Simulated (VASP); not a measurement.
# Ge (P6_3/mmc) in VASP: notebook

The runs below take Ge through single point, with r2SCAN.

Program: VASP 6.6.1. These are calculated values, not measurements. Logs are shortened: lines on timing, memory, paths and dates and some standing lists are left out, and cuts for length are marked.

## 1. The structure

Symmetry: P6_3/mmc, No. 194, hexagonal system. The conventional cell has a = 3.998 Å, b = 3.998 Å, c = 6.599 Å, α = 90.00°, β = 90.00°, γ = 120.00°. Ge (site symmetry 3m) has 4 Ge at 2.45 to 2.47 Å as nearest neighbours.

This isn't the form of Ge at room conditions, which is diamond.

## 2. Single point, r2SCAN

Contents of INCAR:

```
SYSTEM = Ge
ADDGRID = .False.
ALGO = Normal
EDIFF = 1E-6
ENCUT = 350
ISIF = 2
ISMEAR = 0
LASPH = .True.
LCHARG = .False.
LMIXTAU = .True.
LREAL = .False.
LWAVE = .False.
METAGGA = R2SCAN
NBANDS = 36
NELM = 100
PREC = Accurate
SIGMA = 0.05
```

Contents of KPOINTS:

```
k-points
0
Gamma
  2 2 1
  0 0 0
```

Contents of POSCAR:

```
Ge
1.0
    3.9975858431      0.0000000000      0.0000000000
   -1.9987929216      3.4620108940      0.0000000000
    0.0000000000      0.0000000000      6.5993779500
Ge
4
Direct
    0.3333333333      0.6666666667      0.9370987500
    0.6666666667      0.3333333333      0.4370987500
    0.3333333333      0.6666666667      0.5629012500
    0.6666666667      0.3333333333      0.0629012500
```

Potentials or basis: VASP PAW PBE potentials, release 64 (Ge_d).

Run with:

```sh
$ cat potpaw_PBE.64/Ge_d/POTCAR > POTCAR
$ mpirun -np 1 vasp_std > vasp.out
```

OUTCAR:

```text
SYSTEM = Ge
   EDIFF = 1E-6
   ENCUT = 350
   ISIF = 2
   ISMEAR = 0
   LASPH = .True.
   LREAL = .False.
   METAGGA = R2SCAN
   NELM = 100
   PREC = Accurate

 Found      2 irreducible k-points:

 Following reciprocal coordinates:
            Coordinates               Weight
  0.000000  0.000000  0.000000      1.000000
  0.500000  0.000000  0.000000      3.000000
   k-points           NKPTS =      2   k-points in BZ     NKDIM =      2   number of bands    NBANDS=     36
   number of dos      NEDOS =    301   number of ions     NIONS =      4
   total plane-waves  NPLWV =  23040
   dimension x,y,z NGX =    24 NGY =   24 NGZ =   40
   dimension x,y,z NGXF=    48 NGYF=   48 NGZF=   80
   ions per type =               4
   NGX,Y,Z   is equivalent  to a cutoff of   9.98,  9.98, 10.08 a.u.
   NGXF,Y,Z  is equivalent  to a cutoff of  19.96, 19.96, 20.15 a.u.
 SYSTEM =  Ge
   PREC   = accura    normal or accurate (medium, high low for compatibility)
   ISTART =      0    job   : 0-new  1-cont  2-samecut
   ICHARG =      2    charge: 1-file 2-atom 10-const
   ISPIN  =      1    spin polarized calculation?
   LNONCOLLINEAR =      F non collinear calculations
   LSORBIT =      F    spin-orbit coupling
   LASPH  =      T    aspherical Exc in radial PAW
   ENCUT  =  350.0 eV  25.72 Ry    5.07 a.u.   6.10  6.10 10.07*2*pi/ulx,y,z
   NELM   =    100;   NELMIN=  2; NELMDL= -5     # of ELM steps
   EDIFF  = 0.1E-05   stopping-criterion for ELM
   LREAL  =      F    real-space projection
   EDIFFG = 0.1E-04   stopping-criterion for IOM
   NSW    =      0    number of steps for IOM
   IBRION =     -1    ionic relax: 0-MD 1-quasi-New 2-CG
   NFREE  =      0    steps in history (QN), initial steepest desc. (CG)
   ISIF   =      2    stress and relaxation
   ISYM   =      2    0-nonsym 1-usesym 2-fastsym
   POTIM  = 0.5000    time-step for ionic-motion
   TEBEG  =    0.0;   TEEND  =   0.0 temperature during run
   PSTRESS=    0.0 pullay stress
   NELECT =      56.0000    total number of electrons
   NUPDOWN=      -1.0000    fix difference up-down
   EMIN   =  10.00;   EMAX   =-10.00  energy-range for DOS
   EFERMI =   0.00;   METHOD = LEGACY
   ISMEAR =     0;   SIGMA  =   0.05  broadening in eV -4-tet -1-fermi 0-gaus
   EFERMI_NEDOS =   21; number of points for ismear=-14 and -15
   IALGO  =     38    algorithm
   IMIX   =      4    mixing-type and parameters
     AMIX     =   0.40;   BMIX     =  1.00
     AMIX_MAG =   1.60;   BMIX_MAG =  1.00
  volume/ion in A,a.u.               =      22.83       154.09
  Fermi-wavevector in a.u.,A,eV,Ry     =   1.390789  2.628209 26.317650  1.934293
  Thomas-Fermi vector in A             =   2.514690
   LORBIT       =      0    0 simple, 1 ext, 2 COOP (PROOUT), +10 PAW based schemes
   METAGGA = R2SCAN    functional components
   LHFCALC =     F    Hartree Fock is set to
   AEXX    =    0.0000 exact exchange contribution
   IVDW    =     0    specifies the selected vdW correction
   LEPSILON=     F    determine dielectric tensor
   LRPA    =     F    only Hartree local field effects (RPA)
 non-spin polarized calculation
 Gauss-broadening in eV      SIGMA  =   0.05
  energy-cutoff  :      350.00
  volume of cell :       91.33
 maximum number of plane-waves:      1364
   NGX = 13   NGY = 13   NGZ = 21

 number of electron      55.9999901 magnetization

 Free energy of the ion-electron system (eV)
  ---------------------------------------------------
  ext. energy  EPLUGINS =         0.00000000
  ---------------------------------------------------
  free energy    TOTEN  =       -52.58127932 eV

  energy without entropy =      -52.57243283  energy(sigma->0) =      -52.57685608

 E-fermi :   5.0175     XC(G=0): -10.7094

 val. band max:        4.9657807669   @ k =   0.0000   0.0000   0.0000
 cond. band min:       5.0550969412   @ k =   0.0000   0.0000   0.0000
 fundamental gap:      0.0893161743
 Fermi energy:         5.0174794036

 k-point     1 :       0.0000    0.0000    0.0000
  band No.  band energies     occupation
      1     -20.6732      2.00000
      2     -20.6731      2.00000
      3     -20.6686      2.00000
      4     -20.6549      2.00000
      5     -20.6275      2.00000
      6     -20.6274      2.00000
[... 28 lines left out ...]
     35       9.6607      0.00000
     36      11.4647      0.00000

 k-point     2 :       0.5000    0.0000    0.0000
  band No.  band energies     occupation
      1     -20.7125      2.00000
      2     -20.7096      2.00000
      3     -20.6757      2.00000
      4     -20.6426      2.00000
      5     -20.5971      2.00000
      6     -20.5742      2.00000
[... 28 lines left out ...]
     35      12.7999      0.00000
     36      13.4931      0.00000

------------------------ aborting loop because EDIFF is reached ----------------------------------------

  FORCE on cell =-STRESS in cart. coord.  units (eV):
  Direction    XX          YY          ZZ          XY          YZ          ZX
  --------------------------------------------------------------------------------------
  -------------------------------------------------------------------------------------
  Total        4.1872371      4.1872371     -5.4206020     -0.0000000      0.0000000      0.0000000
  in kB       73.4528924     73.4528924    -95.0886928     -0.0000000      0.0000000      0.0000000
  external PRESSURE =      17.2723640 kB  Pullay stress =       0.0000000 kB

 VOLUME and BASIS-vectors are now :
 -----------------------------------------------------------------------------
  energy-cutoff  :      350.00
  volume of cell :       91.33
      direct lattice vectors                 reciprocal lattice vectors
     3.997585843  0.000000000  0.000000000     0.250150976  0.144424733  0.000000000
    -1.998792922  3.462010894  0.000000000     0.000000000  0.288849467  0.000000000
     0.000000000  0.000000000  6.599377950     0.000000000  0.000000000  0.151529433

 POSITION                                       TOTAL-FORCE (eV/Angst)
 -----------------------------------------------------------------------------------
     -0.00000      2.30801      6.18427        -0.000000      0.000000      0.109183
      1.99879      1.15400      2.88458        -0.000000     -0.000000      0.109183
     -0.00000      2.30801      3.71480         0.000000      0.000000     -0.109183
      1.99879      1.15400      0.41511         0.000000     -0.000000     -0.109183
 -----------------------------------------------------------------------------------
    total drift:                               -0.000000      0.000000     -0.000000

  FREE ENERGIE OF THE ION-ELECTRON SYSTEM (eV)
  ---------------------------------------------------
  free  energy   TOTEN  =       -52.5812793202 eV

  energy  without entropy=      -52.5724328312  energy(sigma->0) =      -52.57685608
```

OSZICAR:

```text
N       E                     dE             d eps       ncg     rms          rms(c)
DAV:   1     0.419035388735E+03    0.41904E+03   -0.23789E+04   176   0.368E+03
DAV:   2     0.191729815776E+02   -0.39986E+03   -0.39061E+03   144   0.670E+02
DAV:   3    -0.541619392613E+02   -0.73335E+02   -0.72666E+02   156   0.190E+02
[... 23 lines left out ...]
DAV:  27    -0.525811240444E+02   -0.24424E-03   -0.43312E-05   184   0.609E-02    0.438E-02
DAV:  28    -0.525812268708E+02   -0.10283E-03   -0.35715E-05   192   0.581E-02    0.310E-02
DAV:  29    -0.525812796132E+02   -0.52742E-04   -0.32072E-05   168   0.574E-02    0.838E-03
DAV:  30    -0.525812799806E+02   -0.36744E-06   -0.17874E-05   144   0.320E-02    0.407E-03
DAV:  31    -0.525812793202E+02    0.66038E-06   -0.56661E-07    92   0.613E-03
   1 F= -.52581279E+02 E0= -.52576856E+02  d E =-.884649E-02
```

stdout:

```text
POSCAR found type information on POSCAR Ge
 POSCAR found :  1 types and       4 ions
 scaLAPACK will be used
 -----------------------------------------------------------------------------
|                                                                             |
|                                                                             |
|     You enforced a specific xc type in the INCAR file but a different       |
|     I HOPE YOU KNOW WHAT YOU ARE DOING!                                     |
|                                                                             |
 -----------------------------------------------------------------------------

 LDA part: xc-table for (None), standard interpolation
 POSCAR, INCAR and KPOINTS ok, starting setup
 FFT: planning ... GRIDC
 FFT: planning ... GRID_SOFT
 FFT: planning ... GRID
 WAVECAR not read
 entering main loop
```

It took 35 s on 1 thread of Intel Xeon 6975P-C (Granite Rapids), shared host; peak memory 0.15 GiB.

The run converged, but some of its settings lie outside the range that counts as converged, so its numbers aren't taken as properties of the crystal.

What came out:

```yaml
Free_energy: -52.5813 eV
Largest_force: 0.109 eV/Å
Band_gap_on_the_k_mesh: 0.09 eV, direct
```

Caveat: the k mesh is coarse (spacing up to 0.95 Å⁻¹), so the values aren't converged; the cutoff is under 1.25 times the usual one of these potentials, so pressure, stress and relaxed cells hold a basis-set (Pulay) error; the PAW data sets were made with another functional, which shifts forces and pressure a little.

## 3. Single point, r2SCAN

Changes to INCAR since step 2:

```diff
@@ -4,3 +4,3 @@
 EDIFF = 1E-6
-ENCUT = 350
+ENCUT = 400
 ISIF = 2
```

KPOINTS is that of step 2.

POSCAR is that of step 2.

Potentials or basis: VASP PAW PBE potentials, release 64 (Ge_d).

Run with:

```sh
$ cat potpaw_PBE.64/Ge_d/POTCAR > POTCAR
$ mpirun -np 1 vasp_std > vasp.out
```

Run time: 43 s. Hardware: 1 thread of Intel Xeon 6975P-C (Granite Rapids), shared host; peak memory 0.18 GiB.

These settings aren't checked as converged: the numbers below hold their error.

What came out:

| Item | Value |
| --- | --- |
| Free energy | -52.5739 eV |
| Pressure | 1.4 GPa |
| Largest force | 0.097 eV/Å |
| Band gap on the k mesh | 0.09 eV, direct |

Caveat: the k mesh is coarse (spacing up to 0.95 Å⁻¹), so the values aren't converged; the PAW data sets were made with another functional, which shifts forces and pressure a little.

## 4. Single point, r2SCAN

Changes to INCAR since step 3:

```diff
@@ -4,3 +4,3 @@
 EDIFF = 1E-6
-ENCUT = 400
+ENCUT = 500
 ISIF = 2
```

KPOINTS is that of step 3.

POSCAR is that of step 3.

Run with:

```sh
$ cat potpaw_PBE.64/Ge_d/POTCAR > POTCAR
$ mpirun -np 1 vasp_std > vasp.out
```

It took 51 s on 1 thread of Intel Xeon 6975P-C (Granite Rapids), shared host; peak memory 0.2 GiB.

The run converged, but some of its settings lie outside the range that counts as converged, so its numbers aren't taken as properties of the crystal.

Results:

| Property | Result |
| --- | --- |
| Free energy | -52.5833 eV |
| Pressure | 1.6 GPa |
| Largest force | 0.101 eV/Å |
| Band gap on the k mesh | 0.09 eV, direct |

Caveat: the k mesh is coarse (spacing up to 0.95 Å⁻¹), so the values aren't converged; the PAW data sets were made with another functional, which shifts forces and pressure a little.

## 5. Single point, r2SCAN

Changes to INCAR since step 4:

```diff
@@ -4,3 +4,3 @@
 EDIFF = 1E-6
-ENCUT = 500
+ENCUT = 200
 ISIF = 2
```

Contents of KPOINTS:

```
k-points
0
Gamma
  3 3 2
  0 0 0
```

POSCAR is that of step 4.

Run with:

```sh
$ cat potpaw_PBE.64/Ge_d/POTCAR > POTCAR
$ mpirun -np 1 vasp_std > vasp.out
```

It took 33 s on 1 thread of Intel Xeon 6975P-C (Granite Rapids), shared host; peak memory 0.12 GiB.

The run converged, but a check on its numbers failed (symmetry, net force, bounds or a known fault of this set-up), so they aren't taken as properties of the crystal.

Caveat: the k mesh is coarse (spacing up to 0.60 Å⁻¹), so the values aren't converged; the cutoff lies under the usual one of these potentials, so the numbers hold a large basis-set error; the pressure on the cell as given is tens of GPa; the PAW data sets were made with another functional, which shifts forces and pressure a little.

## 6. The reference run

An earlier run on the cell as given: functional PBE; potentials or basis VASP PAW PBE potentials, release 64 (Ge_d); cutoff 520 eV; k mesh 8 × 8 × 4; occupations fermi-dirac, width 0.05 eV; no spin polarisation.

- Pressure: 2.9 GPa
- Largest force: 0.014 eV/Å
- Band gap on the k mesh: 0.12 eV, direct
